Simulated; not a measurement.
## Ti₃Nb: what changed settings do

All trials start from this input:

```yaml
crystal:
  lattice:
    - [-1.977571, 1.977571, 4.491512]
    - [1.977571, -1.977571, 4.491512]
    - [1.977571, 1.977571, -4.491512]
  atoms:
    - { symbol: Ti, position: [0.75, 0.25, 0.5] }
    - { symbol: Ti, position: [0.25, 0.75, 0.5] }
    - { symbol: Ti, position: [0.5, 0.5, 0.0] }
    - { symbol: Nb, position: [0.0, 0.0, 0.0] }
basis:
  ecutwfc: 420
kpoints:
  mp_grid: { grid: [6, 6, 6] }
hamiltonian:
  xc: pbe
scf:
  occupations: { method: gaussian, width: 0.1 }
output:
  forces: true
  stress: true
  eigenvalues: true
```

Command:

```bash
dft run input.yaml --threads 1 --pin off --max-ram 1331MiB --backend cpu --events-out ev --progress --plain --runs-dir out
```

The run converges in 6 SCF iterations on 30 irreducible k-points: pressure -0.24 GPa, no gap.

These settings were drawn at random to show what each does; none of the numbers is a converged property of the crystal. Each trial's input is given as a difference from the reference's; energies are extrapolated to zero smearing where there is one, and pressure is positive in compression. Charged cells sit in a uniform background, and their pressures hang on that convention.

Trial 1:

```diff
 kpoints:
-  mp_grid: { grid: [6, 6, 6] }
+  mp_grid: { kspacing: 1.0 }
 hamiltonian:
-  xc: pbe
+  xc: rpbe
+  hubbard: { sites: [{ species: Ti, l: d, u: 5.7, j: 0.4 }] }
 scf:
+  max_iter: 30
+  convergence: { dr2_threshold: "1e-11 eV" }
```

The run converges in 25 SCF iterations on 6 irreducible k-points: pressure 12.62 GPa, no gap. It warns that the count of filled bands differs between k-points. Under a U the state reached may not be the lowest.

Trial 2:

```diff
 crystal:
   lattice:
-    - [-1.977571, 1.977571, 4.491512]
-    - [1.977571, -1.977571, 4.491512]
-    - [1.977571, 1.977571, -4.491512]
+    - [-2.0226776577, 2.0226776577, 4.5939594441]
+    - [2.0226776577, -2.0226776577, 4.5939594441]
+    - [2.0226776577, 2.0226776577, -4.5939594441]
   atoms:
-    - { symbol: Ti, position: [0.75, 0.25, 0.5] }
-    - { symbol: Ti, position: [0.25, 0.75, 0.5] }
-    - { symbol: Ti, position: [0.5, 0.5, 0.0] }
-    - { symbol: Nb, position: [0.0, 0.0, 0.0] }
+    - { symbol: Ti, position: [0.75, 0.25, 0.5], spin: -3.0 }
+    - { symbol: Ti, position: [0.25, 0.75, 0.5], spin: 3.0 }
+    - { symbol: Ti, position: [0.5, 0.5, 0.0], spin: 3.0 }
+    - { symbol: Nb, position: [0.0, 0.0, 0.0], spin: -3.0 }
 basis:
-  ecutwfc: 420
+  ecutwfc: 30
 hamiltonian:
-  xc: pbe
+  xc: lda
 scf:
+  lower_state_search: "off"
+  max_iter: 73
 output:
+  populations: true
+magnetization:
+  spin_polarized: true
```

The program refuses the input:

```text
Error: inconsistent input (basis.ecutwfc, kpoints): the smallest per-k basis holds n_pw = 24 plane waves (k-point 11, counted from 0 among those solved) but the deck needs at least 26 band(s) per channel, and no run solves more bands than the smallest per-k basis has plane waves …
```

Trial 3:

```diff
+total_charge: 0.1
```

The run converges in 6 SCF iterations on 30 irreducible k-points: pressure 1.26 GPa (with the neutralising background of the charged cell), no gap.

Trial 4:

```diff
+total_charge: 0.25
 kpoints:
-  mp_grid: { grid: [6, 6, 6] }
+  mp_grid: { grid: [4, 4, 4], shift: [0.04, 0.47, 0.4] }
 scf:
-  occupations: { method: gaussian, width: 0.1 }
+  occupations: { method: tetrahedron_uncorrected }
```

The run converges in 8 SCF iterations on 64 irreducible k-points: pressure 3.64 GPa (with the neutralising background of the charged cell), largest force 0.023 eV/Å, no gap. It warns that the printed bands weren't solved further after the SCF; that the mesh lowers the symmetry.

Trial 5:

```diff
 scf:
-  occupations: { method: gaussian, width: 0.1 }
+  occupations: { method: gaussian, width: 0.12 }
+  max_iter: 80
+  convergence: { dr2_threshold: "1e-6 eV" }
```

The run converges in 6 SCF iterations on 30 irreducible k-points: energy 0.14 meV per atom above the reference, pressure -0.22 GPa, no gap. It warns that the SCF threshold is loose for the forces; that the SCF threshold is loose for the stress.

Trial 6:

```diff
 basis:
-  ecutwfc: 420
+  ecutwfc: 180
 kpoints:
-  mp_grid: { grid: [6, 6, 6] }
+  mp_grid: { grid: [1, 2, 3] }
 scf:
+  max_iter: 87
+md:
+  n_steps: 4
+  timestep: 1.0
+  ensemble: nvt_langevin
```

The program refuses the input:

```text
Error: invalid value for `md.temperature`: is required — the nvt_* ensembles, npt_langevin and the maxwell_boltzmann velocity draw need a target temperature in K
```

Next try, with these keys changed back:

```diff
-md:
-  n_steps: 4
-  timestep: 1.0
-  ensemble: nvt_langevin
```

The run converges in 11 SCF iterations on 4 irreducible k-points: energy 9.13 eV per atom above the reference, pressure 15.05 GPa (unreliable at so low a cutoff), largest force 0.371 eV/Å (unreliable too), no gap. It warns that the cutoff lies under the recommended one, 420 eV for these potentials; that the mesh lowers the symmetry.